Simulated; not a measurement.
# SiTe2 (P-3m1): settings compared

One crystal, SiTe2, is run at these levels: LDA, PBEsol; tasks: projected density of states.

All numbers are computed with an electronic-structure code; they aren't measurements. Logs are shortened: lines on timing, memory, paths and dates and some standing lists are left out, and cuts for length are marked.

## (1) The structure

The structure is trigonal, space group P-3m1 (No. 164). The conventional cell has a = 3.800 Å, b = 3.800 Å, c = 7.079 Å, α = 90.00°, β = 90.00°, γ = 120.00°. Around Te (site symmetry 3m) lie 3 Si at 2.72 Å. Si (site symmetry -3m) is surrounded by 6 Te at 2.72 Å.

The cell comes from a database or a generator and needn't be the stable form of this composition.

## (2) Projected density of states, LDA

input.yaml reads:

```yaml
crystal:
  lattice:
    - [3.8004703723, 0.0, 0.0]
    - [-1.9002351861, 3.2913038887, 0.0]
    - [0.0, 0.0, 7.0790864]
  atoms:
    - { symbol: Te, position: [0.6666666667, 0.3333333333, 0.2265916] }
    - { symbol: Te, position: [0.3333333333, 0.6666666667, 0.7734084] }
    - { symbol: Si, position: [0.0, 0.0, 0.0] }
hamiltonian:
  xc: lda
  pseudopotentials: { kind: paw }
kpoints:
  mp_grid: { grid: [5, 5, 2] }
scf:
  occupations: { method: fermi_dirac, width: 0.05 }
  n_extra_bands: 7
output:
  forces: true
  stress: true
  eigenvalues: true
  dos: { projected: true, de: 0.05, nscf_kmesh: { grid: [8, 8, 3] } }
```

Potentials or basis: built-in PAW.

Run with:

```console
> dft run input.yaml --threads 2 --pin off --max-ram 5632MiB --backend cpu --events-out ev --progress --plain --runs-dir out
```

What it wrote:

```text
Warning: RAYON_NUM_THREADS=2 ignored (pool sized by the plan → 2); use --threads N
scf.n_extra_bands = 7 over 18 filled bands (N_el = 36.0): the run solves 25 bands
Engine: dft, x86_64-unknown-linux-gnu
Pseudopotentials: kind: paw
Pseudopotential: Te, paw, valence charge 16, recommended cutoff 420 eV (normal), Te.paw
Pseudopotential: Si, paw, valence charge 4, recommended cutoff 420 eV (normal), Si.paw
Functional definition: SPW92
  exchange = slater_x
  correlation = pw_c
Crystal: 3 atoms, lattice volume = 88.549 Å³
Basis set: ecut = 420 eV, 1739 PW (Γ)
Bands: 25, of which v1, the nominal top of the filled ones, is band 18 counted from 1 (17 counted from 0)
Symmetry: 12 space group operations
Space group: P-3m1 (ITA 164), of the structure as read, at distance tolerance 4.5e-5 Å
k-points: 10 of 50
Non-local potential: Te, projectors of the file, l = 0: 2, l = 1: 2, l = 2: 2, l = 3: 2
Non-local potential: Si, projectors of the file, l = 0: 2, l = 1: 2, l = 2: 2
PAW form: soft (Blöchl's): semilocal exchange-correlation on the pseudo side does not see the compensation charge
PAW frozen core: Te, regenerated for the run's functional, and the local potential with it (the file was generated under x = pbe(κ = 0.804, μ = 0.2195149727645171), c = pbe(β = 0.06672455060314922))
PAW frozen core: Si, regenerated for the run's functional, and the local potential with it (the file was generated under x = pbe(κ = 0.804, μ = 0.2195149727645171), c = pbe(β = 0.06672455060314922))
PAW one-centre angular grid: Te, 590 points (default); XC on 64 Gauss nodes
PAW one-centre angular grid: Si, 110 points (default); XC on 64 Gauss nodes
Initial density: superposition of atomic densities (neutral atoms: chi_scale 0, normalization atom), corrected by the library's trained network
Initial wavefunctions: pseudopotential atomic-orbital guess
Functional: x = slater, c = lda
SCF iter   1: F=—  HF=-14262.903996 eV  |F-HF|=—  |Δ(HF+E_count)|=         —  Δρ=4.82e-3  dr2=1.46e-2  ethr=1.77e-3  ⟨swp⟩=6.8  Hψ=1302  notcnv=0  defer=1
preconditioner: auto → LDOS  [metal: Δε(μ)=0.049 eV  Ē_g=9.942 eV  σ=0.050 eV  W_gap=0.24  n_scr=22 (ndim 8)  ℏωp=15.8 eV  f_vac=0.057  D(μ)=2.76/eV (n_scr^D=22)  β→1.0]
SCF iter   2: F=—  HF=-14262.898185 eV  |F-HF|=—  |Δ(HF+E_count)|=   5.81e-3  Δρ=9.18e-4  dr2=8.39e-4  ethr=4.06e-5  ⟨swp⟩=2.2  Hψ=490  notcnv=0  defer=18
SCF iter   3: F=—  HF=-14262.897939 eV  |F-HF|=—  |Δ(HF+E_count)|=   2.46e-4  Δρ=2.79e-4  dr2=8.96e-5  ethr=2.33e-6  ⟨swp⟩=2.0  Hψ=413  notcnv=0  defer=18
SCF iter   4: F=—  HF=-14262.897902 eV  |F-HF|=—  |Δ(HF+E_count)|=   3.65e-5  Δρ=8.41e-5  dr2=5.86e-6  ethr=2.49e-7  ⟨swp⟩=2.0  Hψ=413  notcnv=0  defer=18
SCF iter   5: F=—  HF=-14262.897901 eV  |F-HF|=—  |Δ(HF+E_count)|=   1.59e-6  Δρ=2.07e-5  dr2=3.69e-7  ethr=1.63e-8  ⟨swp⟩=2.0  Hψ=384  notcnv=0  defer=18
SCF iter   6: F=—  HF=-14262.897901 eV  |F-HF|=—  |Δ(HF+E_count)|=   1.65e-9  Δρ=1.09e-5  dr2=1.32e-7  ethr=2.78e-10  ⟨swp⟩=10.1  Hψ=1222  notcnv=0
SCF iter   7: F=-14262.897901 eV  HF=-14262.897901 eV  |F-HF|=4.86e-10  |Δ(HF+E_count)|=   4.52e-8  Δρ=1.07e-6  dr2=4.24e-10  ethr=2.78e-10  ⟨swp⟩=4.4  Hψ=743  notcnv=0
SCF 1 converged in 7 iterations: F = -14262.897901 eV  dr2 = 4.24e-10
NSCF: frozen V_eff on 25 k-points
SCF converged after 7 iterations
Free energy (F): -14262.897901 eV
Harris-Foulkes:  -14262.897901 eV  (|F-HF|=4.86e-10)
Internal energy: -14262.875444 eV  (E = F + TS)
E sigma→0 (E₀):  -14262.886672 eV
Entropy (-TS):   -0.022456 eV (-7.485 meV/atom)
Fermi energy:    7.452816 eV
--- Per-component energies (eV) ---
  E_band       = -545.831196
  E_kinetic    = 404.040997
  E_local      = -2909.089327  (includes V_loc(G=0)·N_el)
  E_nonlocal   = -583.550140
  E_hartree    = 1783.831731
  E_xc         = -302.546190
  E_vxc        = -256.927063  (∫ρ·V_xc dr)
  E_paw        = -9505.900953  (= ΣΔE_a)
  E_vpaw       = -767.968972  (= ΣTr[D̂ρ^β])
  E_aug_tail   = -0.000423  (compensation charges beyond the density's cutoff)
  E_ewald      = -3151.102793
  E_core_change = 1.441653  (= ΣΔE_core)
  E_smearing   = -0.022456  (= −TS)
  E_closure    = 0.000000  (closes the sum)
  Σ components = -14262.897901   (vs F -14262.897901, Δ=0.00e0)
--- Forces (eV/Å), atoms counted from 1 ---
  atom   1  Te    -0.00000000     0.00000000     0.00611968
  atom   2  Te    -0.00000000    -0.00000000    -0.00611968
  atom   3  Si    -0.00000000     0.00000000     0.00000000
  max |Σ_I F_I| component: 2.31e-18 eV/Å
--- Stress (GPa, compression-positive) ---
       -3.250022       0.000000      -0.000000
        0.000000      -3.250022      -0.000000
       -0.000000      -0.000000      -0.791690
  P = ⅓ Tr σ = -2.4306 GPa (-24.306 kbar)
--- Band table (eV; the first three rows and the last of 10) ---
  k-point 0: bands = ["-29.1048", "-29.1048", "-29.1044", "-29.1044", "-29.0488", "-29.0488", "-29.0461", "-29.0461", "-29.0310", "-29.0293", "-5.9694", "-4.0667", "1.0920", "6.5220", "6.8585", "6.8585", "7.3778", "7.3778", "8.3044", "10.5274", "10.7780", "10.7780", "12.3620", "14.2293", "14.2293"]
  k-point 1: bands = ["-29.1048", "-29.1048", "-29.1044", "-29.1044", "-29.0486", "-29.0486", "-29.0463", "-29.0463", "-29.0306", "-29.0297", "-5.9047", "-4.2418", "1.7591", "4.9347", "6.8397", "6.8397", "7.4297", "7.4297", "9.1229", "10.3501", "10.6512", "10.6512", "14.0967", "14.0967", "14.5201"]
  k-point 2: bands = ["-29.1049", "-29.1043", "-29.1019", "-29.1016", "-29.0499", "-29.0494", "-29.0473", "-29.0461", "-29.0293", "-29.0279", "-5.4978", "-3.7420", "1.2058", "3.9798", "5.3906", "5.6822", "6.6980", "7.5830", "8.8325", "10.6099", "11.2989", "11.8709", "12.5940", "13.7359", "15.0941"]
  k-point 9: bands = ["-29.1028", "-29.1022", "-29.0979", "-29.0977", "-29.0519", "-29.0501", "-29.0496", "-29.0472", "-29.0254", "-29.0251", "-3.4635", "-3.2569", "-0.4358", "2.3993", "3.2390", "4.0819", "6.2402", "6.4726", "8.2593", "10.6787", "10.9071", "12.3043", "12.4093", "14.3391", "16.2020"]
```

pdos.tsv:

```text
# format = dft-pdos/7
# g_bin_mean(E): the states in a bin one row spacing wide, centred on E, divided by that spacing. States that the method places at a single energy (under output.dos.method: tetrahedron, those of a tetrahedron whose four corners have one energy) are counted whole in the row whose bin holds that energy (on the edge of two bins, in the lower row). The sum of g_bin_mean over a run of rows, times the row spacing, is the number of states from half a spacing under the first of them to half a spacing over the last (a plain sum, not the trapezoid rule).
[... 4319 lines left out ...]
-9.468828	0.000000e0	0.000000e0	0.000000e0	0.000000e0
-9.418828	0.000000e0	0.000000e0	0.000000e0	0.0
```

Wall time 0.76 s (2 threads of AMD EPYC 9R45 (Zen 5), shared host); peak memory 0.36 GiB.

Results:

- Free energy: -14262.8979 eV
- Pressure: -2.4 GPa
- Largest force: 0.006 eV/Å
- Band gap on the k mesh: none (metal or under the smearing width)
- Density of states at the Fermi level: 1.37 states/eV per cell

Forces in eV/Å, atoms in the order of the input:
```
Te   0.000  0.000  0.006
Te   0.000  0.000 -0.006
Si   0.000  0.000  0.000
```

Stress tensor (GPa, compression positive):
```
-3.25  0.00  0.00
 0.00 -3.25  0.00
 0.00  0.00 -0.79
```

Levels at points of the mesh, in eV from the Fermi level:
```tsv
k point	band 16	band 17	band 18	band 19	band 20	band 21
(0.00, 0.00, 0.00)	-0.59	-0.08	-0.08	0.85	3.07	3.33
(0.00, 0.00, -0.50)	-0.61	-0.02	-0.02	1.67	2.90	3.20
```

States per cell in windows of 1 eV (zero at the Fermi level; states under -8 eV left out):
```csv
from (eV),total,Te 5p,Si 3p,Si 3s,Te 5s
-8.0,1.03,0.34,0.02,0.53,0.14
-7.0,0.79,0.26,0.02,0.32,0.20
-6.0,0.44,0.23,0.10,0.05,0.07
-5.0,1.37,0.83,0.45,0.00,0.07
-4.0,1.97,1.26,0.57,0.03,0.10
-3.0,1.77,1.15,0.51,0.02,0.07
-2.0,2.38,1.99,0.27,0.04,0.04
-1.0,2.17,1.96,0.08,0.05,0.02
0.0,1.23,0.83,0.05,0.28,0.01
1.0,0.83,0.50,0.04,0.23,0.01
2.0,0.07,0.02,0.04,0.00,0.01
3.0,2.89,0.83,1.27,0.02,0.10
4.0,3.08,0.90,1.15,0.02,0.11
5.0,1.92,0.36,0.38,0.02,0.05
6.0,1.27,0.04,0.03,0.01,0.00
7.0,1.73,0.05,0.06,0.00,0.01
```

Caveat: the k mesh is coarse (spacing up to 0.44 Å⁻¹), so the values aren't converged; the PAW data sets come from PBE, with cores solved anew for the run's functional, which leaves a small shift of forces and pressure; the density of states is complete only up to the lowest level of the last band computed. Spin-orbit coupling is left out, which matters for the levels of Te.

## (3) Projected density of states, PBEsol

input.yaml, as its differences from that of step 2:

```diff
@@ -10,3 +10,3 @@
 hamiltonian:
-  xc: lda
+  xc: pbesol
   pseudopotentials: { kind: paw }
@@ -22 +22,5 @@
   dos: { projected: true, de: 0.05, nscf_kmesh: { grid: [8, 8, 3] } }
+  write_density: true
+  write_potential: true
+  elf: true
+  volumetric_format: npy
```

Potentials or basis: built-in PAW.

Run with:

```console
> dft run input.yaml --threads 2 --pin off --max-ram 5632MiB --backend cpu --events-out ev --progress --plain --runs-dir out
```

It took 0.82 s on 2 threads of AMD EPYC 9R45 (Zen 5), shared host; peak memory 0.38 GiB.

Results (log left out):

```yaml
Free_energy: -14424.4347 eV
Pressure: -1.4 GPa
Largest_force: 0.081 eV/Å
Band_gap_on_the_k_mesh: none (metal or under the smearing width)
Density_of_states_at_the_Fermi_level: 1.35 states/eV per cell
```

Forces on the atoms (eV/Å):
```
Te   0.000  0.000  0.081
Te   0.000  0.000 -0.081
Si   0.000  0.000  0.000
```

Stress tensor (GPa, compression positive):
```
-2.26  0.00  0.00
 0.00 -2.26  0.00
 0.00  0.00  0.19
```

Levels at points of the mesh, in eV from the Fermi level:
```tsv
k point	band 16	band 17	band 18	band 19	band 20	band 21
(0.00, 0.00, 0.00)	-0.60	-0.08	-0.08	0.94	3.09	3.33
(0.00, 0.00, -0.50)	-0.62	-0.03	-0.03	1.72	2.92	3.21
```

States per cell in windows of 0.5 eV (zero at the Fermi level; states under -8 eV left out):
```csv
from (eV),total,Te 5p,Si 3p,Si 3s,Te 5s
-8.0,0.65,0.22,0.01,0.34,0.08
-7.5,0.39,0.12,0.01,0.18,0.07
-7.0,0.33,0.10,0.01,0.14,0.08
-6.5,0.48,0.17,0.01,0.16,0.13
-6.0,0.10,0.04,0.00,0.03,0.03
-5.5,0.53,0.31,0.19,0.00,0.03
-5.0,0.74,0.45,0.25,0.00,0.04
-4.5,0.50,0.31,0.15,0.01,0.03
-4.0,0.94,0.59,0.29,0.01,0.05
-3.5,1.19,0.78,0.33,0.01,0.06
-3.0,0.99,0.63,0.29,0.01,0.04
-2.5,0.62,0.42,0.16,0.01,0.01
-2.0,1.18,0.99,0.13,0.02,0.02
-1.5,1.39,1.19,0.13,0.02,0.03
-1.0,1.32,1.21,0.05,0.02,0.01
-0.5,0.66,0.58,0.02,0.04,0.00
0.0,0.48,0.33,0.02,0.10,0.00
0.5,0.74,0.46,0.03,0.20,0.00
1.0,0.42,0.25,0.03,0.12,0.00
1.5,0.29,0.17,0.01,0.08,0.00
2.0,0.00,0.00,0.00,0.00,0.00
2.5,0.19,0.05,0.10,0.00,0.01
3.0,1.78,0.52,0.81,0.02,0.06
3.5,1.27,0.33,0.47,0.01,0.04
4.0,1.96,0.57,0.73,0.01,0.07
4.5,0.99,0.29,0.35,0.00,0.04
5.0,1.32,0.27,0.29,0.02,0.04
5.5,0.54,0.06,0.06,0.00,0.01
6.0,0.69,0.02,0.01,0.00,0.00
6.5,0.63,0.02,0.02,0.00,0.00
7.0,0.89,0.03,0.03,0.00,0.00
7.5,0.89,0.02,0.03,0.00,0.00
```

Caveat: the k mesh is coarse (spacing up to 0.44 Å⁻¹), so the values aren't converged; this functional lacks dispersion, which binds the layers, so the pressure and a relaxed spacing across them are unreliable; the PAW data sets come from PBE, with cores solved anew for the run's functional, which leaves a small shift of forces and pressure; the density of states is complete only up to the lowest level of the last band computed.
